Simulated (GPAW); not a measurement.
## NbRu in GPAW: the effect of functional

Crystal: NbRu.

```xyz
2
Lattice="3.1840 0.0000 0.0000 0.0000 3.1840 0.0000 0.0000 0.0000 3.1840" Properties=species:S:1:pos:R:3 pbc="T T T"
Ru    1.5920    1.5920    1.5920
Nb    0.0000    0.0000    0.0000
```

| Property | Result |
| --- | --- |
| Program | GPAW 26.7.0 |
| Cutoff | 510 eV |
| Basis | pw |
| k mesh | 8 × 8 × 8 |
| Occupations | fermi-dirac, width 0.05 eV |
| Spin | no spin polarisation |
| Task of each run | Fermi surface |

The series moves functional from these settings.

```tsv
functional	pressure (GPa)
LDA	-15.51
PBEsol	-10.57
PBE	-3.131
r2SCAN	?
RPBE	0.5846
AM05	-11.55
WC	-9.346
revPBE	-0.4505
SCAN	-7.334
BLYP	5.492
```

Q: What does the run at r2SCAN give?

A: Pressure (GPa) -5.029.

Cost: the GPAW run behind this (2 atoms in its input) needed 8.1 min of wall time on one thread of Arm Neoverse V2. The host was shared, so the time is rough.
